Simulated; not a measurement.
## Rh: the effect of functional

Rh:

```xyz
2
Lattice="2.6752 0.0000 0.0000 -1.3376 2.3168 0.0000 0.0000 0.0000 4.3381" Properties=species:S:1:pos:R:3 pbc="T T T"
Rh    0.0000    1.5445    1.0845
Rh    1.3376    0.7723    3.2536
```

This isn't the form of Rh at room conditions, which is fcc.

The cell isn't the ideal one: volume scaled by 0.94.

Alike in all runs:

- Program: an electronic-structure code
- Task: single point
- Potentials or basis: all-electron LAPW, scalar-relativistic
- Basis error allowed: 0.001 eV/atom
- k mesh: 11 × 11 × 6
- Occupations: fermi-dirac, width 0.05 eV
- Spin: no spin polarisation

**Question.** One run gave: pressure -3.8 GPa. Which functional did it use?
A. r2SCAN
B. PBEsol
C. LDA

**Answer.** C.

```csv
functional,cutoff,pressure (GPa)
LDA,282 eV (chosen from the basis error),-3.8
PBEsol,283 eV (chosen from the basis error),2.5
r2SCAN,283 eV (chosen from the basis error),7.1
```

Runs at the PBE level aren't shown here.

Wall time of the runs with 2 atoms in the input: LDA single point, 20 s; r2SCAN single point, 26 s; PBEsol single point, 26 s. They ran on one thread of Intel Xeon at 2.7 GHz. The times give a sense of scale, and aren't a controlled comparison. The hosts were shared with other jobs. The program was a development build.
